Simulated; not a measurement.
# ZrRh: LAPW beside PAW

Does the method matter for ZrRh? The same cell, functional and mesh are run with all-electron LAPW, PAW on the default files and all-electron PAW on datasets made for the crystal.

Method: DFT PBE, scalar-relativistic.

## (1) Starting point

It takes space group Pm-3m (No. 221, cubic). Conventional cell: a = 3.295 Å, b = 3.295 Å, c = 3.295 Å, α = 90.00°, β = 90.00°, γ = 90.00°. Zr (site symmetry m-3m) has 8 Rh at 2.85 Å as nearest neighbours. Around Rh (site symmetry m-3m) lie 8 Zr at 2.85 Å.

Structure file:

```cif
data_structure
_symmetry_space_group_name_H-M 'Pm-3m'
_symmetry_Int_Tables_number 221
_cell_length_a 3.2950
_cell_length_b 3.2950
_cell_length_c 3.2950
_cell_angle_alpha 90.000
_cell_angle_beta 90.000
_cell_angle_gamma 90.000
_cell_volume 35.77
loop_
_atom_site_label
_atom_site_type_symbol
_atom_site_symmetry_multiplicity
_atom_site_Wyckoff_symbol
_atom_site_fract_x
_atom_site_fract_y
_atom_site_fract_z
_atom_site_occupancy
Zr1 Zr 1 b 0.50000 0.50000 0.50000 1
Rh1 Rh 1 a 0.00000 0.00000 0.00000 1
```

The file gives the conventional cell by its symmetry; the runs use the cell typed in the input.

The cell is a deposited one (Crystallography Open Database entry 1523579); the temperature and pressure of the measurement aren't taken into account, and nothing was relaxed.

Atoms are numbered in the order of the input: Zr1, Rh2.

## (2) All-electron LAPW

Contents of input.yaml:

```yaml
crystal:
  lattice:
    - [3.295, 0.0, 0.0]
    - [0.0, 3.295, 0.0]
    - [0.0, 0.0, 3.295]
  atoms:
    - { symbol: Zr, position: [0.5, 0.5, 0.5] }
    - { symbol: Rh, position: [0.0, 0.0, 0.0] }
kpoints:
  mp_grid: { grid: [10, 10, 10] }
  band_path:
    path:
      - [0.0, 0.0, 0.0]
      - [0.0, 0.5, 0.0]
      - [0.5, 0.5, 0.0]
      - [0.0, 0.0, 0.0]
      - [0.5, 0.5, 0.5]
      - [0.0, 0.5, 0.0]
      - [0.5, 0.5, 0.5]
      - [0.5, 0.5, 0.0]
    npoints: 8
scf:
  occupations: { method: fermi_dirac, width: 0.03 }
hamiltonian:
  xc: pbe
  pseudopotentials: { kind: all_electron, lapw: { basis_error: 0.00025 } }
output:
  forces: true
  stress: true
  eigenvalues: true
  fatbands: true
  populations: true
  dos: { projected: true, de: 0.2, e_range: [-14, 8] }
```

The program printed:

```text
Zr: projections on atomic orbitals take those of the free atom 1s2 2s2 2p6 3s2 3p6 3d10 4s2 4p6 4d2 5s2, of charge +0.00 (hamiltonian.pseudopotentials.projection_atoms)
Rh: projections on atomic orbitals take those of the free atom 1s2 2s2 2p6 3s2 3p6 3d10 4s2 4p6 4d8 5s1, of charge +0.00 (hamiltonian.pseudopotentials.projection_atoms)
LAPW: plane waves up to 8.292 Å⁻¹, error target 2.5e-4 eV per atom; small_component_spin mean_spin; Zr in spheres of 1.385 Å, 30 of its electrons in bands, Dirac shells []; Rh in spheres of 1.468 Å, 27 of its electrons in bands, Dirac shells []
Engine: dft
Pseudopotentials: kind: all_electron
Pseudopotential: Zr, LAPW, valence charge 30, Koelling and Harmon's equation, gaussian nucleus
Pseudopotential: Rh, LAPW, valence charge 27, Koelling and Harmon's equation, gaussian nucleus
Functional definition: PBE
  parameter kappa = 0.804
  parameter beta = 0.06672455060314922
  exchange = pbe_x(kappa = kappa, mu = beta*pi^2/3)
  correlation = pbe_c(beta = beta)
Crystal: 2 atoms, lattice volume = 35.774 Å³
Basis set: ecut = 261.9886379496804 eV, 341 PW (Γ), exchange–correlation at level 2
Bands: 35, of which v1, the nominal top of the filled ones, is band 29 counted from 1 (28 counted from 0)
Symmetry: 48 space group operations
Space group: Pm-3m (ITA 221), of the structure as read, at distance tolerance 3.3e-5 Å
k-points: 56 of 1000
Non-local potential: Zr, projectors of the file, none
Non-local potential: Rh, projectors of the file, none
Initial density: superposition of atomic densities (chi_scale 0.1, normalization cell, long waves kept (reshape's long-wave potential 0.00 eV rms))
Initial wavefunctions: plane waves of lowest kinetic energy (no species holds an atomic orbital)
Functional: x = pbe(κ = 0.804, μ = 0.2195149727645171), c = pbe(β = 0.06672455060314922)
iter 1 solved again at ethr=4.66e-4 eV; its pass at ethr=1.00e-1 eV (dr2=2.66e-1 eV) is discarded
SCF iter   1: F=—  HF=-228116.560980 eV  |F-HF|=—  |Δ(HF+E_count)|=         —  Δρ=3.01e-2  dr2=2.67e-1  ethr=4.66e-4  ⟨swp⟩=2.5  Hψ=12170  notcnv=0
preconditioner: auto → Kerker (q_TF=auto, 2.949 Å⁻¹)  [metal: Δε(μ)=0.018 eV  Ē_g=6.864 eV  σ=0.030 eV  W_gap=0.15  n_scr=18 (ndim 8)  ℏωp=22.4 eV  f_vac=0.000  D(μ)=2.31/eV (n_scr^D=26)]
SCF iter   2: F=—  HF=-228117.479119 eV  |F-HF|=—  |Δ(HF+E_count)|=   9.18e-1  Δρ=6.49e-2  dr2=3.10e0  ethr=4.66e-4  ⟨swp⟩=3.0  Hψ=6365  notcnv=0  recentre
SCF iter   3: F=—  HF=-228116.012493 eV  |F-HF|=—  |Δ(HF+E_count)|=    1.47e0  Δρ=1.76e-2  dr2=1.75e-1  ethr=4.66e-4  ⟨swp⟩=2.9  Hψ=5688  notcnv=0
iter 4 solved again at ethr=1.04e-5 eV; its pass at ethr=3.07e-4 eV (dr2=5.91e-3 eV) is discarded
SCF iter   4: F=—  HF=-228115.936162 eV  |F-HF|=—  |Δ(HF+E_count)|=         —  Δρ=4.75e-3  dr2=5.92e-3  ethr=1.04e-5  ⟨swp⟩=2.0  Hψ=9499  notcnv=0
the basis was enlarged: its passes take 512.6 KiB over the memory plan, 1 of 1 planned eigensolver slots
SCF iter   5: F=—  HF=-228115.939536 eV  |F-HF|=—  |Δ(HF+E_count)|=   3.37e-3  Δρ=3.19e-3  dr2=6.40e-3  ethr=1.04e-5  ⟨swp⟩=2.0  Hψ=5794  notcnv=0
SCF iter   6: F=—  HF=-228115.937819 eV  |F-HF|=—  |Δ(HF+E_count)|=   1.72e-3  Δρ=3.63e-3  dr2=1.04e-2  ethr=1.04e-5  ⟨swp⟩=2.0  Hψ=5510  notcnv=0
SCF iter   7: F=—  HF=-228115.935163 eV  |F-HF|=—  |Δ(HF+E_count)|=   2.66e-3  Δρ=6.29e-4  dr2=2.97e-4  ethr=1.04e-5  ⟨swp⟩=2.0  Hψ=5271  notcnv=0
SCF iter   8: F=—  HF=-228115.935085 eV  |F-HF|=—  |Δ(HF+E_count)|=   7.79e-5  Δρ=2.84e-4  dr2=5.67e-5  ethr=5.22e-7  ⟨swp⟩=2.0  Hψ=5775  notcnv=0
SCF iter   9: F=—  HF=-228115.935075 eV  |F-HF|=—  |Δ(HF+E_count)|=   9.73e-6  Δρ=6.65e-5  dr2=1.70e-6  ethr=9.94e-8  ⟨swp⟩=2.0  Hψ=5775  notcnv=0
SCF iter  10: F=—  HF=-228115.935075 eV  |F-HF|=—  |Δ(HF+E_count)|=   4.42e-8  Δρ=2.11e-5  dr2=1.60e-7  ethr=2.99e-9  ⟨swp⟩=2.0  Hψ=5775  notcnv=0
SCF iter  11: F=-228115.935075 eV  HF=-228115.935075 eV  |F-HF|=5.63e-8  |Δ(HF+E_count)|=   1.16e-8  Δρ=9.54e-6  dr2=3.56e-8  ethr=2.81e-10  ⟨swp⟩=2.0  Hψ=5775  notcnv=0
SCF 1 converged in 11 iterations: F = -228115.935075 eV  dr2 = 3.56e-8
NSCF: frozen V_eff on 57 k-points
SCF converged after 11 iterations
Free energy (F): -228115.935075 eV
Harris-Foulkes:  -228115.935075 eV  (|F-HF|=5.63e-8)
Internal energy: -228115.931401 eV  (E = F + TS)
E sigma→0 (E₀):  -228115.933238 eV
Entropy (-TS):   -0.003674 eV (-1.837 meV/atom)
Fermi energy:    20.136236 eV
--- Per-component energies (eV) ---
  E_band       = -6925.706325
  E_kinetic    = 236770.545617
  E_xc         = -6892.233211
  E_electrostatic = -457994.243807  (all electrons and nuclei)
  E_smearing   = -0.003674  (= −TS)
  E_closure    = 0.000000  (closes the sum)
  E_atoms      = -228099.838126  (free atoms, spherical and without spin; not in F)
  Σ components = -228115.935075   (vs F -228115.935075, Δ=0.00e0)
  Basis errors (estimates in eV, not in F): energy 5.8e-5 per atom: plane waves 4.8e-5 (2.5e-5 summed), levels above the bands 6.6e-115, relativity 1.2e-8, radial functions 1.0e-5, core shells 2.0e-8; eigenvalues (radial functions only) 7.0e-7; not estimated: angular momenta, meshes, grids; target (lapw.basis_error) 2.5e-4; muffin-tin radii Zr 1.385 Å, Rh 1.468 Å
--- Forces (eV/Å), atoms counted from 1 ---
  atom   1  Zr     0.00000000     0.00000000     0.00000000
  atom   2  Rh    -0.00000000     0.00000000    -0.00000000
  max |Σ_I F_I| component: 1.97e-30 eV/Å
--- Stress (GPa, compression-positive) ---
       -0.301454       0.000000       0.000000
        0.000000      -0.301454      -0.000000
        0.000000      -0.000000      -0.301454
  P = ⅓ Tr σ = -0.3015 GPa (-3.015 kbar)
--- Band table (eV; the first three rows and the last of 56) ---
  k-point 0: bands = ["-379.2258", "-292.1068", "-292.1068", "-292.1068", "-276.6641", "-276.6641", "-276.6505", "-276.6505", "-276.6505", "-149.2693", "-149.2693", "-149.2636", "-149.2636", "-149.2636", "-58.5345", "-29.2472", "-26.4233", "-26.4233", "-26.4233", "-7.0837", "-7.0837", "-7.0837", "13.1543", "15.1690", "15.1690", "17.7536", "17.7536", "17.7536", "21.1219", "21.1219", "24.1619", "24.1619", "24.1619", "27.8779", "27.8779"]
  k-point 1: bands = ["-379.2258", "-292.1068", "-292.1068", "-292.1068", "-276.6641", "-276.6641", "-276.6505", "-276.6505", "-276.6505", "-149.2693", "-149.2693", "-149.2636", "-149.2636", "-149.2636", "-58.5343", "-29.2454", "-26.4256", "-26.4228", "-26.4228", "-7.1268", "-7.0817", "-7.0817", "13.3506", "15.2560", "15.3089", "17.7361", "17.7361", "17.7967", "20.9427", "21.1894", "23.5989", "23.5989", "24.0650", "27.2911", "28.6426"]
  k-point 2: bands = ["-379.2258", "-292.1068", "-292.1068", "-292.1068", "-276.6641", "-276.6641", "-276.6505", "-276.6505", "-276.6505", "-149.2693", "-149.2693", "-149.2636", "-149.2636", "-149.2636", "-58.5337", "-29.2406", "-26.4318", "-26.4216", "-26.4216", "-7.2380", "-7.0764", "-7.0764", "13.9087", "15.5083", "15.6816", "17.6977", "17.6977", "17.9150", "20.4561", "21.3150", "22.5855", "22.5855", "23.8088", "26.0931", "30.2572"]
  k-point 55: bands = ["-379.2258", "-292.1068", "-292.1068", "-292.1068", "-276.6641", "-276.6641", "-276.6505", "-276.6505", "-276.6505", "-149.2693", "-149.2693", "-149.2636", "-149.2636", "-149.2636", "-58.5276", "-29.1463", "-26.4590", "-26.4590", "-26.4590", "-7.4201", "-7.4201", "-7.4201", "16.8286", "16.8286", "16.8286", "17.9137", "17.9137", "17.9137", "19.1146", "19.1146", "24.7386", "24.7386", "25.5586", "28.8599", "28.8599"]
--- Löwdin populations: 2 sites ---
  site symbol       q [e]
     0     Zr     39.7325
     1     Rh     45.1169
  spilling = 0.001771 (of n_electrons = 85.000000)
```

Run time: 44 s. Hardware: 1 thread, shared host.

In short: pressure -0.30 GPa; no gap.

Levels at the path's labelled points, in eV from the Fermi level:

```
point  band 26  band 27  band 28  band 29  band 30  band 31  band 32
    Γ    -2.38    -2.38    -2.38     0.99     0.99     4.03     4.03
    X    -2.48    -2.48    -1.87    -1.27     0.10     0.72     0.72
    M    -3.57    -1.07    -0.35     1.06     1.06     1.62     3.89
    Γ    -2.38    -2.38    -2.38     0.99     0.99     4.03     4.03
    R    -2.22    -2.22    -2.22    -1.02    -1.02     4.60     4.60
    X    -2.48    -2.48    -1.87    -1.27     0.10     0.72     0.72
    R    -2.22    -2.22    -2.22    -1.02    -1.02     4.60     4.60
    M    -3.57    -1.07    -0.35     1.06     1.06     1.62     3.89
```

States per cell, counted by energy window (eV from the Fermi level, on a grid of 0.20 eV):

```
from  to  total  Rh 4d  Zr 4d
  -8  -7   0.00   0.00   0.00
  -7  -6   0.08   0.00   0.00
  -6  -5   0.26   0.01   0.01
  -5  -4   2.45   1.23   0.62
  -4  -3   3.98   2.87   0.88
  -3  -2   3.80   3.01   0.54
  -2  -1   1.19   0.58   0.35
  -1   0   1.10   0.51   0.45
   0   1   2.70   0.78   1.61
   1   2   2.36   0.37   1.71
   2   3   1.13   0.13   0.90
   3   4   2.20   0.30   1.75
   4   5   0.52   0.05   0.33
```

## (3) PAW on the default files

input.yaml: that of step 2 with these lines changed.

```diff
@@ -25,3 +25,3 @@
   xc: pbe
-  pseudopotentials: { kind: all_electron, lapw: { basis_error: 0.00025 } }
+  pseudopotentials: { kind: paw }
 output:
@@ -30,4 +30,5 @@
   eigenvalues: true
-  fatbands: true
+  efg: { contact_densities: true }
   populations: true
+  bader: true
   dos: { projected: true, de: 0.2, e_range: [-14, 8] }
```

The program printed, shortened:

```text
Zr, Rh: output.efg is read without spin–orbit coupling, which moves field gradients at and beside such atoms by some per cent and up to a factor of two; PAW files take it under magnetization.noncollinear and magnetization.spin_orbit
[...]
Pseudopotentials: kind: paw
Pseudopotential: Zr, paw, valence charge 12, recommended cutoff 420 eV (normal)
Pseudopotential: Rh, paw, valence charge 17, recommended cutoff 420 eV (normal)
[... 1 set-up line as earlier in the session ...]
[...]
Crystal: 2 atoms, lattice volume = 35.774 Å³
Basis set: ecut = 420 eV, 739 PW (Γ), exchange–correlation on 48×48×48 points (8 copies of the dense FFT grid, shifted against one another)
Bands: 19, of which v1, the nominal top of the filled ones, is band 15 counted from 1 (14 counted from 0)
[... 2 set-up lines as earlier in the session ...]
k-points: 56 of 1000
[...]
  atom   1  Zr V_zz =    +0.000000   η = 0.0000   by run symmetry: forbidden
            electrostatic potential = -5932.017880 V   contact ρ = 490535.785661 e/Å³
  atom   2  Rh V_zz =    +0.000000   η = 0.0000   by run symmetry: forbidden
            electrostatic potential = -7025.300123 V   contact ρ = 789901.253292 e/Å³
--- Band table (eV; the first three rows and the last of 56) ---
  k-point 0: bands = ["-60.5208", "-31.2384", "-28.4141", "-28.4141", "-28.4141", "-9.0740", "-9.0740", "-9.0740", "11.1620", "13.1777", "13.1777", "15.7626", "15.7626", "15.7626", "19.1296", "19.1296", "22.1684", "22.1684", "22.1684"]
[...]
--- Löwdin populations: 2 sites ---
  site symbol       q [e]
     0     Zr     11.7392
     1     Rh     17.0951
  spilling = 0.005712 (of n_electrons = 29.000000)
--- Bader charges: 2 sites ---
  site symbol  charge [e]  shift [e]
     0     Zr      1.4372     0.0001
     1     Rh     -1.4372     0.0001
  estimated error of the sums over rays = 3.4e-4 e
```

Wall time 14 s (1 thread, shared host).

Result: pressure -0.30 GPa; no gap.

```
atom  Bader charge (e)  basin volume (Å³)
 Zr1             +1.44              14.17
 Rh2             -1.44              21.60
```

## (4) All-electron PAW on datasets made for the crystal

input.yaml: that of step 3 with these lines changed.

```diff
@@ -25,3 +25,3 @@
   xc: pbe
-  pseudopotentials: { kind: paw }
+  pseudopotentials: { kind: all_electron, datasets: crystal }
 output:
@@ -31,4 +31 @@
   efg: { contact_densities: true }
-  populations: true
-  bader: true
-  dos: { projected: true, de: 0.2, e_range: [-14, 8] }
```

The program printed, shortened:

```text
[...]
band count auto-derived: 21 (N_el = 29.0; filled up to band 15; 19 by the electrons, moments and atoms)
Zr, Rh: output.efg is read without spin–orbit coupling, which moves field gradients at and beside such atoms by some per cent and up to a factor of two; PAW files take it under magnetization.noncollinear and magnetization.spin_orbit
[...]
[... 1 set-up line as earlier in the session ...]
Pseudopotential: Zr, paw, valence charge 12, recommended cutoff 260 eV (normal), Koelling and Harmon's equation, gaussian nucleus
Pseudopotential: Rh, paw, valence charge 17, recommended cutoff 260 eV (normal), Koelling and Harmon's equation, gaussian nucleus
[... 1 set-up line as earlier in the session ...]
[...]
Crystal: 2 atoms, lattice volume = 35.774 Å³
Basis set: ecut = 260 eV, 341 PW (Γ), exchange–correlation on 36×36×36 points (8 copies of the dense FFT grid, shifted against one another)
[...]
  atom   1  Zr     0.00000000    -0.00000000     0.00000000
  atom   2  Rh     0.00000000    -0.00000000     0.00000000
[...]
--- Stress (GPa, compression-positive) ---
       -0.298486       0.000000       0.000000
        0.000000      -0.298486       0.000000
        0.000000       0.000000      -0.298486
  P = ⅓ Tr σ = -0.2985 GPa (-2.985 kbar)
--- PAW observables at the nuclei: V_zz in 10²¹ V/m², potentials from the cell's mean, atoms counted from 1 ---
  atom   1  Zr V_zz =    +0.000000   η = 0.0000   by run symmetry: forbidden
            electrostatic potential = -5932.008259 V   contact ρ = 490602.564422 e/Å³
  atom   2  Rh V_zz =    -0.000000   η = 0.0000   by run symmetry: forbidden
            electrostatic potential = -7025.353703 V   contact ρ = 789930.628531 e/Å³
--- Band table (eV; the first three rows and the last of 56) ---
  k-point 0: bands = ["-58.5346", "-29.2471", "-26.4234", "-26.4234", "-26.4234", "-7.0836", "-7.0836", "-7.0836", "13.1543", "15.1689", "15.1689", "17.7535", "17.7535", "17.7535", "21.1220", "21.1220", "24.1619", "24.1619", "24.1619"]
[...]
```

Run time: 16 s. Hardware: 1 thread, shared host.

In short: pressure -0.30 GPa; no gap.

```
atom  contact density (e/Å³)
 Zr1                490602.6
 Rh2                789930.6
```

## (5) Side by side

| method | pressure (GPa) | SCF cycles, all passes |
| --- | --- | --- |
| LAPW | -0.30 | 11 |
| PAW | -0.30 | 6 |
| crystal datasets | -0.30 | 10 |

## (6) What came out

| quantity | value |
| --- | --- |
| pressure | LAPW -0.30, PAW -0.30, crystal datasets -0.30 GPa |
| gap (LAPW) | none |
| Bader charges (PAW) | Zr1 +1.44, Rh2 -1.44 e |

In words: The pressure is within half a GPa of zero, so the volume is close to equilibrium at this level. With 57 electrons in the bands of a cell, and no spin, a band must be partly filled: it is a metal at this level. Within 0.3 eV of the Fermi level the largest projected share is Zr 4d (52 %). The projection holds only the free atom's occupied shells (Zr 5s, Zr 4d, Rh 5s, Rh 4d in this range). In pressure, PAW differs from LAPW by less than 0.01 GPa. LAPW took about 3 times as long as PAW (44 s against 14 s, on a shared host and with the outputs that each input asks for).
